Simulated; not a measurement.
input.yaml

```yaml
crystal:
  lattice:
    - [4.7899969445, 0.0, 0.0]
    - [-2.3949984723, 4.148259038, 0.0]
    - [0.0, 0.0, 7.8993184606]
  atoms:
    - { symbol: Sr, position: [0.0, 0.0, 0.0] }
    - { symbol: Cd, position: [0.3333333333, 0.6666666667, 0.6322585716] }
    - { symbol: Cd, position: [0.6666666667, 0.3333333333, 0.3677414284] }
    - { symbol: Sb, position: [0.3333333333, 0.6666666667, 0.2500366431] }
    - { symbol: Sb, position: [0.6666666667, 0.3333333333, 0.7499633569] }
basis:
  ecutwfc: 420
kpoints:
  mp_grid: { grid: [12, 12, 6] }
  band_path:
    path:
      - [[0.0, 0.0, 0.0], [0.5, 0.0, 0.0], [0.33333333, 0.33333333, 0.0], [0.0, 0.0, 0.0], [0.0, 0.0, 0.5], [0.5, 0.0, 0.5], [0.33333333, 0.33333333, 0.5], [0.0, 0.0, 0.5]]
      - [[0.5, 0.0, 0.5], [0.5, 0.0, 0.0]]
      - [[0.33333333, 0.33333333, 0.5], [0.33333333, 0.33333333, 0.0]]
    npoints: 14
hamiltonian:
  xc: pbe
scf:
  occupations: { method: gaussian, width: 0.1 }
  n_extra_bands: 12
output:
  forces: true
  stress: true
  eigenvalues: true
  populations: true
  dos: { projected: true, de: 0.02, nscf_kmesh: { grid: [18, 18, 9] } }
  bader: true
  write_density: true
  write_potential: true
  elf: true
  volumetric_format: npy
```

Command:
```bash
dft run input.yaml --threads 1 --pin off --max-ram 2560MiB --backend cpu --events-out ev --progress --plain --runs-dir out
```

Method: DFT PBE, scalar-relativistic, plane waves, PAW.

Abridged output (final results; tables in files aren't shown):

```
SCF 1 converged in 10 iterations: F = -33024.706753 eV  dr2 = 7.13e-9
SCF converged after 10 iterations
Free energy (F): -33024.706753 eV
Harris-Foulkes:  -33024.706753 eV  (|F-HF|=5.13e-9)
Internal energy: -33024.705795 eV  (E = F + TS)
E sigma→0 (E₀):  -33024.706274 eV
Entropy (-TS):   -0.000958 eV (-0.192 meV/atom)
Fermi energy:    9.173813 eV
--- Per-component energies (eV) ---
  E_band       = -1431.044384
  E_kinetic    = 1668.374940
  E_local      = -12408.612617  (includes V_loc(G=0)·N_el)
  E_nonlocal   = 993.412833
  E_hartree    = 5613.519803
  E_xc         = -803.609435
  E_vxc        = -797.878301  (∫ρ·V_xc dr)
  E_paw        = -20013.586504  (= ΣΔE_a)
  E_vpaw       = -2113.379458  (= ΣTr[D̂ρ^β])
  E_aug_tail   = 0.000023  (compensation charges beyond the density's cutoff)
  E_ewald      = -8074.204837
  E_smearing   = -0.000958  (= −TS)
--- Forces (eV/Å), atoms counted from 1 ---
  atom   1  Sr     0.00000000     0.00000000     0.00000000
  atom   2  Cd     0.00000000     0.00000000    -0.00205126
  atom   3  Cd     0.00000000     0.00000000     0.00205126
  atom   4  Sb     0.00000000     0.00000000     0.00255630
  atom   5  Sb     0.00000000     0.00000000    -0.00255630
--- Stress (GPa, compression-positive) ---
        0.021932       0.000000       0.000000
        0.000000       0.021932       0.000000
        0.000000       0.000000      -0.015825
  P = ⅓ Tr σ = 0.0093 GPa (0.093 kbar)
--- Band table (eV; the first three rows and the last of 100) ---
  k-point 0: bands = ["-93.6477", "-93.6474", "-54.7064", "-54.7064", "-54.7046", "-54.7046", "-54.7044", "-54.7023", "-26.6938", "-19.2255", "-19.2255", "-19.2253", "-19.2253", "-19.2056", "-19.2055", "-19.2051", "-19.2051", "-19.2044", "-19.2044", "-8.7519", "-8.6812", "-8.6812", "-0.8654", "-0.5664", "0.2533", "0.2533", "0.2714", "0.2714", "0.4523", "0.4523", "0.5288", "0.6387", "0.6387", "1.0457", "4.7037", "7.9900", "7.9900", "8.9097", "9.1970", "9.1970", "9.3837", "9.6760", "11.1970", "11.5101", "11.5101", "12.4071", "12.4071", "12.8600", "12.8600", "14.0561", "14.5183", "16.1345"]
  k-point 1: bands = ["-93.6477", "-93.6474", "-54.7064", "-54.7064", "-54.7046", "-54.7046", "-54.7044", "-54.7023", "-26.6938", "-19.2255", "-19.2255", "-19.2252", "-19.2252", "-19.2056", "-19.2055", "-19.2051", "-19.2051", "-19.2045", "-19.2045", "-8.7520", "-8.6812", "-8.6812", "-0.8358", "-0.5708", "0.2526", "0.2526", "0.2719", "0.2719", "0.4528", "0.4528", "0.5296", "0.6381", "0.6381", "0.9675", "4.8875", "8.0466", "8.0466", "8.4515", "9.0731", "9.0731", "9.1397", "10.2517", "11.3639", "11.5721", "11.5721", "12.3690", "12.3690", "13.0806", "13.0806", "13.5714", "15.0151", "15.6390"]
  k-point 2: bands = ["-93.6477", "-93.6474", "-54.7064", "-54.7064", "-54.7046", "-54.7046", "-54.7044", "-54.7023", "-26.6938", "-19.2256", "-19.2256", "-19.2251", "-19.2251", "-19.2056", "-19.2054", "-19.2050", "-19.2050", "-19.2046", "-19.2046", "-8.7522", "-8.6812", "-8.6812", "-0.7659", "-0.5863", "0.2514", "0.2514", "0.2729", "0.2729", "0.4540", "0.4540", "0.5333", "0.6370", "0.6370", "0.8132", "5.3261", "7.6667", "8.2094", "8.2094", "8.7929", "8.7929", "9.1608", "10.4776", "11.5941", "11.5941", "12.0583", "12.5782", "12.5782", "13.2256", "13.3513", "13.3513", "14.4867", "15.0360"]
  k-point 99: bands = ["-93.6475", "-93.6475", "-54.7066", "-54.7060", "-54.7060", "-54.7044", "-54.7028", "-54.7028", "-26.6916", "-19.2254", "-19.2251", "-19.2251", "-19.2244", "-19.2053", "-19.2053", "-19.2047", "-19.2045", "-19.2044", "-19.2044", "-8.7295", "-8.7274", "-8.7274", "-0.5225", "-0.5225", "0.3039", "0.3662", "0.4145", "0.4145", "0.4342", "0.4774", "0.4774", "0.5904", "1.3409", "1.3409", "4.7204", "4.7204", "6.2292", "6.6926", "7.6975", "7.6975", "10.7355", "10.7355", "12.4227", "12.7657", "12.7657", "13.0259", "13.7320", "13.7320", "14.0639", "15.1046", "15.1046", "15.3435"]
--- Löwdin populations: 5 sites ---
  site symbol q [e]
     0     Sr      8.4721
     1     Cd     18.9169
     2     Cd     18.9169
     3     Sb     16.4840
     4     Sb     16.4840
  spilling = 0.009078 (of n_electrons = 80.000000)
--- Bader charges: 5 sites ---
  site symbol charge [e]  shift [e]
     0     Sr      1.3751     0.0000
     1     Cd      0.2753     0.0000
     2     Cd      0.2753     0.0000
     3     Sb     -0.9629     0.0000
     4     Sb     -0.9629     0.0000
  estimated error of the sums over rays = 4.1e-4 e
```

Self-consistency was reached.

It took 7 min on 1 thread of Intel(R) Xeon(R) Processor @ 2.50GHz (Skylake/Cascade Lake), with other jobs on the host, peak memory 1.5 GiB.